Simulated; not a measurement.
## YB2

```
CELL_PARAMETERS angstrom
3.30420 0.00000 0.00000
-1.65210 2.86152 0.00000
0.00000 0.00000 3.84650
ATOMIC_POSITIONS crystal
Y 0.00000 0.00000 0.00000
B 0.33333 0.66667 0.50000
B 0.66667 0.33333 0.50000
```

Atoms are numbered in the order listed.

The geometry is COD entry 1510853, unchecked; take it as a test cell.

Spin polarisation is left out, and whether a magnetic state lies lower isn't shown here.

All numbers are computed: DFT, PBEsol, all-electron LAPW, scalar-relativistic; DFT, PBEsol, PAW with the program's default frozen-core files, scalar-relativistic.

For LAPW: a Γ-centred 11×11×9 k mesh, Fermi–Dirac smearing of 0.03 eV, basis error target 1 meV/atom, no spin polarisation. PAW takes a cutoff of 420 eV at this cell (files made with PBE, cores remade for this functional). The runs share mesh, smearing and spin set-up. Values come from LAPW unless marked.

- Density of states at the Fermi level (0.2 eV bin): 1.01 states/eV per cell
- Volume per atom: 12.12 Å³

(1) Bader charges (from the PAW run): what does the calculation give?

(2) Predict this quantity. Löwdin charges (with 0.02 e of the cell spilling out of the atomic basis, so their sizes and signs hang on that basis).

(3) Predict this quantity. Pressure at this cell.

(4) Give the computed value. Stress xx, yy, zz (compression positive).

(5) Band gap: what does the calculation give?

Results:

(1) Y1 +1.53, B2 -0.76 e.

(2) Y1 0.68, B2 -0.33 e.

(3) -4.05 GPa.

(4) -4.29, -4.29, -3.56 GPa.

(5) none: with an odd electron count and no spin polarisation the bands can't all be full, a metal in this set-up (in compounds, spin order or a distortion in a larger cell can open a gap).

Of two timed runs behind this (inputs of 3 atoms), the shorter took 19 s of wall time and the longer 26 s, on one thread of Arm Neoverse V1. Launch command: `dft run input.yaml --threads 1 --pin off --max-ram 4096MiB --backend cpu --events-out ev --progress --plain --runs-dir out`. The hosts were shared with other jobs. The program was a development build.
